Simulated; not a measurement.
**PH6NO2 — O-17 NMR of the central transition**

Cell: a structure deposited in the COD, its atoms then relaxed with PBE in this cell.

Space group Cmme (No. 67); a = 7.4818, b = 11.5363, c = 3.9416 Å.

```
site  Wyckoff  site symmetry       x       y       z
  H1       8n            .m.  0.6487  0.7500  0.2693
  H5      16o              1  0.3319  0.9476  0.6510
   P       4g            mm2  0.5000  0.7500  0.0450
   N       4b            222  0.2500  0.0000  0.5000
   O       8m            m..  0.5000  0.8641  0.8504
```

One atom of each set is listed; the run and its k-mesh use a cell of 20 atoms with edges of 6.88, 6.88, 3.94 Å.

Level of theory: DFT, PBE, plane waves and PAW, scalar-relativistic, 420 eV cutoff, Γ-centred 6×6×8 k-points, Fermi–Dirac smearing 0.05 eV.

O-17 has I = 5/2 and Q = -25.58 mb (Pyykkö 2018); at 14.1 T its Larmor frequency is ν₀ = 81.4 MHz. Only the quadrupole interaction is simulated: positions count from each site's isotropic chemical shift, and J coupling is left out, as are shift anisotropy and dipolar coupling, which fast spinning averages.

Simulated pattern of one O site (fast magic-angle spinning, Gaussian broadening 0.1 kHz):

(offset (kHz), height): (-4.657, 0), (-4.519, 1), (-4.381, 4), (-4.243, 5), (-4.105, 5), (-3.967, 5), (-3.829, 5), (-3.691, 5), (-3.554, 5), (-3.416, 5), (-3.278, 6), (-3.140, 6), (-3.002, 6), (-2.864, 31), (-2.726, 81), (-2.588, 50), (-2.450, 41), (-2.312, 36), (-2.175, 34), (-2.037, 33), (-1.899, 33), (-1.761, 33), (-1.623, 33), (-1.485, 34), (-1.347, 36), (-1.209, 39), (-1.071, 43), (-0.933, 51), (-0.796, 73), (-0.658, 100), (-0.520, 7), (-0.382, 0)

Q: Which |C_Q| and η does the pattern imply?

A: The pattern spans 3.86 kHz before broadening and its centre of gravity is at -1.79 kHz, which fixes P_Q; the places of the horns and steps fix η. That gives P_Q = 4.93 MHz, |C_Q| = 4.93 MHz and η = 0.02. The sign of C_Q can't be read from the pattern.

At O V_zz points along its bond to P (within 1°).

The entry's hydrogen positions were far off; the other atoms hardly move on relaxation.

The relaxation (6 steps) took 2.3 min of wall time (2.3 min of CPU time) and 0.81 GiB at its peak, on 1 thread of Intel Xeon Platinum 8488C (Sapphire Rapids) (x86_64; 64 cores open to the job, memory cap 2.5 GiB, no GPU), a shared host with a load of 0.6 a core.
